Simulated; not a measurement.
17O nuclear quadrupole resonance in RbMgCO3F

Cell: a computed structure from the Materials Project (it need not be an observed phase), taken as it stands.

Space group P-62m (No. 189); a = 9.1729, c = 4.0178 Å, γ = 120.00°.

| site | Wyckoff | site symmetry | x | y | z |
| --- | --- | --- | --- | --- | --- |
| Rb | 3f | m2m | 0.0000 | 0.3825 | 0.0000 |
| Mg | 3g | m2m | 0.0000 | 0.7188 | 0.5000 |
| C7 | 2d | -6.. | 0.6667 | 0.3333 | 0.5000 |
| C9 | 1b | -62m | 0.0000 | 0.0000 | 0.5000 |
| O10 | 6k | m.. | 0.7990 | 0.4823 | 0.5000 |
| O16 | 3g | m2m | 0.0000 | 0.1415 | 0.5000 |
| F | 3f | m2m | 0.7211 | 0.0000 | 0.0000 |

One atom of each set is listed.

The numbers come from a DFT calculation (LDA, plane waves and PAW, scalar-relativistic, 420 eV cutoff, Γ-centred 3×3×6 k-points, Fermi–Dirac smearing 0.02 eV).

17O: I = 5/2, Q = -25.58 mb (year-2017 value). Static lattice, zero field.

Question: At which frequencies do the 17O NQR lines lie?

Answer: For I = 5/2 and η = 0 the lines are 3|C_Q|/20 and twice that; η pulls their ratio below 2. At large η the states mix, and weaker lines appear at sums of the main ones; lines under 5 % of the strongest are left out.

```csv
site,atoms,V_zz (10²¹ V/m²),C_Q (MHz),η,line frequencies (MHz)
O10,6,12.57,-7.78,0.86,"1.88, 2.10, 3.98"
O16,3,10.97,-6.79,0.48,"1.24, 1.96"
```

At O16 V_zz points along its shortest bond, to C (within 1°).

At this cell the LDA pressure is -8 GPa, so with LDA the cell would shrink if it were relaxed. The largest force is 0.9 eV/Å, so the atoms aren't at the calculated equilibrium and relaxing them would move these values.

The run took 47 s of wall time (47 s of CPU time) and 0.59 GiB at its peak, on 1 thread of Arm Neoverse V2 (aarch64; 8 cores open to the job, memory cap 2.5 GiB, no GPU), a shared host with a load of 1.3 a core.
